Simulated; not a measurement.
**SnS2 (Berndtite-2T): single point with PBE**

Crystal: SnS2 (Berndtite-2T).

```
Sn S
1.0
     3.63900    0.00000    0.00000
    -1.81950    3.15147    0.00000
     0.00000    0.00000    5.86800
Sn S
1 2
Direct
  0.00000 0.00000 0.00000
  0.66667 0.33333 0.75000
  0.33333 0.66667 0.25000
```

| Item | Value |
| --- | --- |
| Program | unnamed code |
| Task | single point |
| Functional | PBE |
| Potentials or basis | built-in PAW |
| Cutoff | 420 eV (not typed: the program's choice for these potentials) |
| k mesh | 8 × 8 × 5 |
| Occupations | gaussian, width 0.013 eV |
| Spin | no spin polarisation |

- Pressure: 4.3 GPa
- Largest force: 0.248 eV/Å
- Band gap on the k mesh: 1.46 eV, indirect (least direct gap 1.95 eV)

Forces in eV/Å, atoms in the order of the input:
```
Sn   0.000  0.000  0.000
S    0.000  0.000 -0.248
S    0.000  0.000  0.248
```

Stress tensor (GPa, compression positive):
```
4.42 0.00 0.00
0.00 4.42 0.00
0.00 0.00 4.04
```

Levels at points of the mesh, in eV from the valence-band top:
| k point | band 10 | band 11 | band 12 | band 13 | band 14 | band 15 | band 16 | band 17 |
| --- | --- | --- | --- | --- | --- | --- | --- | --- |
| (0.00, 0.00, 0.00) | -0.66 | -0.38 | -0.38 | 0.00 | 1.97 | 3.65 | 5.44 | 5.44 |
| (0.00, -0.50, 0.00) | -2.76 | -2.58 | -1.05 | -0.30 | 1.72 | 4.47 | 5.92 | 6.12 |

Run time: 4.7 s on 2 threads of Intel(R) Xeon(R) Processor @ 2.50GHz (Skylake/Cascade Lake), with other jobs on the host, peak memory 0.37 GiB.

Caveat: odd divisions of the mesh miss points on the zone boundary, where band edges often lie, so the gap on the mesh can be too wide; spin-orbit coupling is left out, which moves the levels of the heavy elements; this functional lacks dispersion, which binds the layers, so the pressure and a relaxed spacing across them are unreliable. A k mesh can miss the band edges.
